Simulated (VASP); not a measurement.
Crystal: TiPd.

```
CELL_PARAMETERS angstrom
2.81471 0.00000 0.00000
0.00000 2.81471 0.00000
0.00000 0.00000 3.86576
ATOMIC_POSITIONS crystal
Pd 0.50000 0.50000 0.50000
Ti 0.00000 0.00000 0.00000
```

The cell comes from a database or a generator and needn't be the stable form of this composition.

```yaml
Program: VASP 6.6.1
Task: relaxation of cell and atoms
Functional: PBE
Potentials_or_basis: VASP PAW PBE potentials, release 64 (Pd, Ti_sv)
Cutoff: 600 eV
k_mesh: 9 × 9 × 7
Occupations: fermi-dirac, width 0.05 eV
Spin: no spin polarisation
```

At the start: pressure 2.9 GPa; volume 15.31 Å³/atom.

**Question.** Where does the relaxation end?

**Answer.** Over 5 steps the energy falls by 2.8 meV/atom and the volume is 15.60 Å³/atom (+1.9 %); space group P4/mmm (No. 123, to 0.05 Å).

Step by step:
| step | energy change (eV) | largest force (eV/Å) | pressure (GPa) | volume (Å³) |
| --- | --- | --- | --- | --- |
| 1 | 0.0000 | 0.0000 | 2.86 | 30.63 |
| 2 | 0.0015 | 0.0000 | -3.18 | 31.86 |
| 3 | -0.0051 | 0.0000 | -0.08 | 31.19 |
| 4 | -0.0055 | 0.0000 | -0.05 | 31.19 |
| 5 | -0.0056 | 0.0000 | -0.01 | 31.20 |

Final structure:
```xyz
2
Lattice="2.8417 0.0000 0.0000 0.0000 2.8417 0.0000 0.0000 0.0000 3.8631" Properties=species:S:1:pos:R:3 pbc="T T T"
Pd    1.4208    1.4208    1.9316
Ti    0.0000    0.0000    0.0000
```

Time and hardware: the PBE cell relaxation behind this (2 atoms in its input) took 39 s of wall time on one MPI rank of Intel Xeon 6975P-C (Granite Rapids). Launch command: `mpirun -np 1 vasp_std > vasp.out`. The host was shared with other jobs.
